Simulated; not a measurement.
# CuO (P4/mmm): settings compared, part 2 of 2

The steps go on from the part before.

**5. Projected density of states, r2SCAN**

File input.yaml:

```yaml
crystal:
  lattice:
    - [4.160937, 0.0, 0.0]
    - [0.0, 4.160937, 0.0]
    - [0.0, 0.0, 3.887643]
  atoms:
    - { symbol: Cu, position: [0.5, 0.0, 0.5] }
    - { symbol: Cu, position: [0.0, 0.5, 0.5] }
    - { symbol: Cu, position: [0.0, 0.0, 0.0] }
    - { symbol: O, position: [0.0, 0.0, 0.5] }
    - { symbol: O, position: [0.5, 0.0, 0.0] }
    - { symbol: O, position: [0.0, 0.5, 0.0] }
hamiltonian:
  xc: r2scan
  pseudopotentials: { kind: paw }
kpoints:
  mp_grid: { grid: [7, 7, 7] }
scf:
  occupations: { method: fermi_dirac, width: 0.05 }
  n_extra_bands: 15
output:
  forces: true
  stress: true
  eigenvalues: true
  dos: { projected: true, de: 0.05, nscf_kmesh: { grid: [11, 11, 11] } }
```

Potentials or basis: built-in PAW.

The run is started by

```console
dft run input.yaml --threads 2 --pin off --max-ram 5632MiB --backend cpu --events-out ev --progress --plain --runs-dir out
```

Standard output:

```text
Warning: RAYON_NUM_THREADS=2 ignored (pool sized by the plan → 2); use --threads N
scf.n_extra_bands = 15 over 38 filled bands (N_el = 75.0): the run solves 53 bands
Engine: dft, aarch64-unknown-linux-gnu
Pseudopotentials: kind: paw
Pseudopotential: Cu, paw, valence charge 19, recommended cutoff 500 eV (meta_gga), Cu.paw
Pseudopotential: O, paw, valence charge 6, recommended cutoff 500 eV (meta_gga), O.paw
Functional definition: r2SCAN
  parameter k0 = 0.174
  parameter k1 = 0.065
  parameter a1 = 4.9479
  exchange = r2scan_x(k0 = k0, k1 = k1, a1 = a1)
  correlation = r2scan_c
Crystal: 6 atoms, lattice volume = 67.308 Å³
Basis set: ecut = 500 eV, 1687 PW (Γ), exchange–correlation on 128×128×120 points (64 copies of the dense FFT grid, shifted against one another)
Bands: 53, of which v1, the nominal top of the filled ones, is band 38 counted from 1 (37 counted from 0)
Symmetry: 16 space group operations
Space group: P4/mmm (ITA 123), of the structure as read, at distance tolerance 4.1e-5 Å
k-points: 40 of 343
Non-local potential: Cu, projectors of the file, l = 0: 3, l = 1: 2, l = 2: 3, l = 3: 1
Non-local potential: O, projectors of the file, l = 0: 2, l = 1: 2, l = 2: 1
PAW form: soft (Blöchl's): semilocal exchange-correlation on the pseudo side does not see the compensation charge
PAW frozen core: Cu, regenerated for the run's functional (the file was generated under x = pbe(κ = 0.804, μ = 0.2195149727645171), c = pbe(β = 0.06672455060314922))
PAW frozen core: O, regenerated for the run's functional (the file was generated under x = pbe(κ = 0.804, μ = 0.2195149727645171), c = pbe(β = 0.06672455060314922))
PAW one-centre angular grid: Cu, 590 points (default); XC on 160 Gauss nodes
PAW one-centre angular grid: O, 302 points (default); XC on 160 Gauss nodes
[... 21 lines left out ...]
E sigma→0 (E₀):  -21594.261420 eV
Entropy (-TS):   -0.025475 eV (-4.246 meV/atom)
Fermi energy:    9.767100 eV
--- Per-component energies (eV) ---
  E_band       = -1514.582404
  E_kinetic    = 1413.104158
  E_local      = -16108.041586  (includes V_loc(G=0)·N_el)
  E_nonlocal   = 1337.881444
  E_hartree    = 7030.707254
  E_xc         = -465.389981
  E_vxc        = -680.179968  (∫ρ·V_xc dr)
  E_paw        = -5514.674554  (= ΣΔE_a)
  E_vpaw       = -1584.187970  (= ΣTr[D̂ρ^β])
  E_aug_tail   = 0.003613  (compensation charges beyond the density's cutoff)
  E_vtau       = 45.424534  (kinetic-family band-sum trace: ∫τ·v_τ [+ j·A + Jᵃ·Aᵃ] dr)
  E_ewald      = -9286.839884
  E_core_change = -0.999147  (= ΣΔE_core)
  E_smearing   = -0.025475  (= −TS)
  E_closure    = 0.000000  (closes the sum)
  Σ components = -21594.274157   (vs F -21594.274157, Δ=0.00e0)
--- Forces (eV/Å), atoms counted from 1 ---
  atom   1  Cu     0.00000000    -0.00000000    -0.00000000
  atom   2  Cu    -0.00000000    -0.00000000     0.00000000
  atom   3  Cu     0.00000000     0.00000000     0.00000000
  atom   4  O     -0.00000000     0.00000000     0.00000000
  atom   5  O      0.00000000    -0.00000000     0.00000000
  atom   6  O      0.00000000    -0.00000000     0.00000000
  max |Σ_I F_I| component: 3.12e-28 eV/Å
--- Stress (GPa, compression-positive) ---
       -3.636833       0.000000       0.000000
        0.000000      -3.636833       0.000000
        0.000000       0.000000      -7.051874
  P = ⅓ Tr σ = -4.7752 GPa (-47.752 kbar)
--- Band table (eV; the first three rows and the last of 40) ---
  k-point 0: bands = ["-106.8138", "-106.2179", "-106.2169", "-62.7011", "-62.5972", "-62.5972", "-62.1775", "-62.1763", "-62.1178", "-62.1178", "-61.8688", "-61.8688", "-11.2110", "-9.1207", "-8.6784", "3.6519", "3.8037", "3.8037", "6.2941", "6.2941", "6.4380", "6.6562", "6.7607", "6.8272", "6.8272", "6.8514", "7.3021", "7.4159", "7.4424", "7.5925", "7.5925", "7.7864", "7.7864", "7.9282", "8.1050", "8.1689", "8.1689", "8.3214", "8.4091", "11.3926", "16.4713", "17.9316", "19.0954", "19.0954", "21.2799", "22.1187", "23.7571", "24.6770", "24.6770", "26.4707", "26.4707", "28.3040", "28.5806"]
  k-point 1: bands = ["-106.8138", "-106.2179", "-106.2169", "-62.7011", "-62.5972", "-62.5972", "-62.1775", "-62.1763", "-62.1178", "-62.1178", "-61.8688", "-61.8688", "-11.1477", "-9.1262", "-8.6392", "3.3788", "3.8207", "3.8207", "5.7586", "5.7683", "5.8477", "5.8477", "6.6879", "6.8802", "7.1354", "7.1354", "7.2718", "7.3691", "7.3691", "7.5187", "7.8779", "7.8779", "7.9172", "7.9992", "8.1052", "8.5609", "8.5609", "8.5652", "8.8163", "12.0680", "16.7952", "18.3757", "18.8630", "18.8630", "20.5325", "22.8602", "23.9022", "24.3533", "24.3533", "26.7531", "26.7531", "26.8793", "29.6071"]
  k-point 2: bands = ["-106.8138", "-106.2179", "-106.2169", "-62.7012", "-62.5972", "-62.5972", "-62.1777", "-62.1764", "-62.1179", "-62.1179", "-61.8688", "-61.8688", "-10.9946", "-9.1488", "-8.5489", "2.9242", "3.8791", "3.8791", "4.5113", "4.8025", "5.2897", "5.2897", "6.7758", "6.8957", "6.8957", "6.9160", "7.1871", "7.5804", "7.5951", "7.5951", "7.8805", "8.1056", "8.1940", "8.1940", "8.4545", "8.8300", "9.0804", "9.0804", "9.4663", "13.5298", "17.4289", "18.3619", "18.3619", "19.5494", "19.7449", "23.9189", "23.9189", "24.0704", "24.3449", "25.4189", "26.8151", "26.8151", "27.7129"]
  k-point 39: bands = ["-106.8138", "-106.2174", "-106.2174", "-62.7014", "-62.5973", "-62.5973", "-62.1770", "-62.1769", "-62.1229", "-62.1126", "-61.8736", "-61.8642", "-10.6514", "-8.7346", "-8.6980", "1.7439", "2.3117", "2.3194", "4.2854", "4.3744", "4.3744", "4.5836", "4.8576", "7.0163", "7.3683", "7.4192", "7.4824", "7.5340", "7.5352", "7.7501", "8.1920", "8.4623", "8.5950", "9.1523", "9.7468", "10.8208", "10.8745", "10.9574", "10.9904", "12.2887", "17.2288", "18.4658", "18.5630", "19.5156", "19.5488", "21.6590", "22.1621", "24.6872", "26.4890", "26.6898", "27.3973", "27.5468", "28.2484"]
```

dos.tsv:

```text
# E-E_F[eV]	g_bin_mean(E)[states/eV]	N(E)
# format = dft-dos/2
# fermi_ev = 9.787456
# fermi_mp_grid = 11 11 11
# fermi_mp_shift = 0 0 0
# nscf_kmesh_grid = 11 11 11
# nscf_kmesh_shift = 0 0 0
# tetrahedron_fermi_ev = 9.778204
# g_bin_mean(E): the states in a bin one row spacing wide, centred on E, divided by that spacing. States that the method places at a single energy (under output.dos.method: tetrahedron, those of a tetrahedron whose four corners have one energy) are counted whole in the row whose bin holds that energy (on the edge of two bins, in the lower row). The sum of g_bin_mean over a run of rows, times the row spacing, is the number of states from half a spacing under the first of them to half a spacing over the last (a plain sum, not the trapezoid rule).
-117.101228	0.000000e0	0.000000e0
-117.051228	0.000000e0	0.000000e0
-117.001228	0.000000e0	0.000000e0
-116.951228	0.000000e0	0.000000e0
-116.901228	0.000000e0	0.000000e0
-116.851228	0.000000e0	0.000000e0
[... 2742 lines left out ...]
20.298772	0.000000e0	1.060000e2
20.348772	0.000000e0	1.060000e2
```

It took 22 s on 2 threads of Arm Neoverse V2, shared host; peak memory 0.57 GiB.

Results:

```
Free energy                          : -21594.2742 eV
Pressure                             : -4.8 GPa
Band gap on the k mesh               : none (metal or under the smearing width)
Density of states at the Fermi level : 3.11 states/eV per cell
```

Stress tensor (GPa, compression positive):
```
-3.64  0.00  0.00
 0.00 -3.64  0.00
 0.00  0.00 -7.05
```

States per cell in windows of 1 eV (zero at the Fermi level; states under -8 eV left out):
| from (eV) | total | Cu 3d | O 2p | Cu 4s | O 2s |
| --- | --- | --- | --- | --- | --- |
| -8.0 | 1.96 | 0.41 | 1.29 | 0.24 | 0.02 |
| -7.0 | 3.96 | 0.69 | 2.96 | 0.22 | 0.03 |
| -6.0 | 3.99 | 1.63 | 2.20 | 0.10 | 0.02 |
| -5.0 | 4.55 | 2.06 | 2.41 | 0.03 | 0.02 |
| -4.0 | 2.62 | 1.57 | 1.00 | 0.03 | 0.01 |
| -3.0 | 14.21 | 12.83 | 1.10 | 0.20 | 0.04 |
| -2.0 | 8.45 | 6.15 | 1.95 | 0.17 | 0.09 |
| -1.0 | 5.46 | 2.81 | 2.36 | 0.10 | 0.11 |
| 0.0 | 2.47 | 1.23 | 1.15 | 0.03 | 0.02 |
| 1.0 | 0.30 | 0.13 | 0.14 | 0.02 | 0.01 |
| 2.0 | 0.28 | 0.02 | 0.03 | 0.12 | 0.04 |
| 3.0 | 1.06 | 0.05 | 0.16 | 0.39 | 0.06 |
| 4.0 | 0.66 | 0.04 | 0.13 | 0.29 | 0.03 |
| 5.0 | 0.46 | 0.01 | 0.06 | 0.27 | 0.04 |
| 6.0 | 1.21 | 0.02 | 0.14 | 0.61 | 0.07 |
| 7.0 | 1.31 | 0.01 | 0.12 | 0.67 | 0.05 |

Caveat: an odd number of electrons without spin polarisation forces a metal; a magnetic or distorted state may lie lower; the run has no spin polarisation; semilocal functionals often make such compounds metallic where correlation or magnetic order opens a gap, which also shifts bond lengths; the PAW data sets come from PBE, with cores solved anew for the run's functional, which leaves a small shift of forces and pressure.

**6. The runs side by side**

| level | cutoff (eV) | gap on the mesh (eV) | pressure (GPa) |
| --- | --- | --- | --- |
| RPBE | 420 | none | 6.7 |
| revPBE | 420 | none | 5.3 |
| BLYP | 420 | none | 7.5 |
| r2SCAN | 500 | none | -4.8 |

Alike in all rows: task projected density of states; potentials or basis built-in PAW; no spin polarisation; cell as given; k mesh 7 × 7 × 7; smearing fermi-dirac 0.05 eV.

Every run on the cell as given and a fine mesh finds a metal. The pressure there spans -4.8 GPa (r2SCAN) to 7.5 GPa (BLYP); a positive pressure means that this level wants a larger cell, a negative one a smaller.

Caveats: an odd number of electrons without spin polarisation forces a metal; a magnetic or distorted state may lie lower; the run has no spin polarisation; semilocal functionals often make such compounds metallic where correlation or magnetic order opens a gap, which also shifts bond lengths; the PAW data sets come from PBE, with cores solved anew for the run's functional, which leaves a small shift of forces and pressure.

Absolute energies hang on the potentials; compare differences alone.
